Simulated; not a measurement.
Ge:

```xyz
2
Lattice="1.4881 -2.5947 0.0000 1.4881 2.5947 0.0000 0.0000 0.0000 4.7276" Properties=species:S:1:pos:R:3 pbc="T T T"
Ge    1.4881    0.8643    1.1819
Ge    1.4881   -0.8643    3.5457
```

This isn't the form of Ge at room conditions, which is diamond.

```yaml
Program: an electronic-structure code
Task: relaxation of cell and atoms
Functional: BLYP
Potentials_or_basis: built-in PAW
Cutoff: "420 eV (not typed: the program's choice for these potentials)"
k_mesh: 10 × 10 × 6
Occupations: fermi-dirac, width 0.05 eV
Spin: no spin polarisation
```

At the start: volume 18.25 Å³/atom.

Q: How do energy, volume and symmetry change on relaxing?

A: It ends after 15 steps and the volume is 21.46 Å³/atom (+17.6 %); space group Fmmm (No. 69, to 0.05 Å).

Step by step:
| step | energy change (eV) | largest force (eV/Å) | volume (Å³) |
| --- | --- | --- | --- |
| 1 | 0.0000 | 0.0005 | 36.51 |
| 2 | -0.1856 | 0.0038 | 41.38 |
| 3 | -0.1940 | 0.0055 | 42.45 |
| 4 | -0.1954 | 0.0190 | 42.53 |
| 5 | -0.1978 | 0.0471 | 42.84 |
| 6 | -0.2057 | 0.0702 | 43.34 |
| 7 | -0.2116 | 0.0457 | 43.55 |
| 8 | -0.2208 | 0.0024 | 42.79 |
| 9 | -0.2250 | 0.0032 | 42.73 |
| 10 | -0.2254 | 0.0013 | 42.73 |
| 11 | -0.2254 | 0.0002 | 42.72 |
| 12 | -0.2296 | 0.0003 | 42.72 |
| 13 | -0.2298 | 0.0000 | 42.88 |
| 14 | -0.2298 | 0.0000 | 42.92 |
| 15 | -0.2298 | 0.0000 | 42.92 |

Final structure:
```cif
data_structure
_symmetry_space_group_name_H-M 'P 1'
_symmetry_Int_Tables_number 1
_cell_length_a 3.0928
_cell_length_b 3.0928
_cell_length_c 5.2077
_cell_angle_alpha 90.000
_cell_angle_beta 90.000
_cell_angle_gamma 120.505
_cell_volume 42.92
loop_
_atom_site_label
_atom_site_type_symbol
_atom_site_fract_x
_atom_site_fract_y
_atom_site_fract_z
_atom_site_occupancy
Ge1 Ge 0.25003 0.74997 0.25000 1
Ge2 Ge 0.74997 0.25003 0.75000 1
```

Caveat: the volume moved by over 15 %; the plane-wave basis is chosen anew once the cell has moved, so the energies of steps on either side of that aren't comparable; the PAW data sets come from PBE, with cores solved anew for the run's functional, which leaves a small shift of forces and pressure.

Cost: the BLYP cell relaxation behind this (2 atoms in its input) took 25 s of wall time on 2 threads of Intel Xeon 6975P-C (Granite Rapids), with a peak memory of 0.42 GiB. Command: `dft run input.yaml --threads 2 --pin off --max-ram 5632MiB --backend cpu --events-out ev --progress --plain --runs-dir out`. The host was shared with other jobs. The program was a development build.
